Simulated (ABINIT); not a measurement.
The system is SnS.

```
CELL_PARAMETERS angstrom
0.00000 2.90000 2.90000
2.90000 0.00000 2.90000
2.90000 2.90000 0.00000
ATOMIC_POSITIONS crystal
Sn 0.50000 0.50000 0.50000
S 0.00000 0.00000 0.00000
```

Measurements of this composition are mostly on another form, of space group No. 62.

Base run:

| Item | Value |
| --- | --- |
| Program | ABINIT 10.8.3 (patched build) |
| Functional | PBEsol |
| Potentials or basis | JTH PAW PBE v2.0 |
| Cutoff | 599 eV |
| k mesh | 8 × 8 × 8 |
| Occupations | fermi-dirac, width 0.05 eV |
| Spin | no spin polarisation |

Its results: pressure -1.8 GPa.

Task: The run is repeated on the same cell with these changes: functional from PBEsol to r2SCAN; cutoff from 599 eV to 707 eV; fine-grid cutoff from 1197.3 eV to 1306.15 eV. What comes out?

Result: Pressure 0.0 GPa.

Caveats: the PAW data sets were made with another functional, which shifts forces and pressure a little.

Wall time of the runs with 2 atoms in the input: PBEsol band structure, 97 s; r2SCAN band structure, 5.9 min. They ran on one thread of Arm Neoverse V2. Launch command: `abinit run.abi > log 2>&1`. Each time covers all that its run computed. The hosts were shared with other jobs.
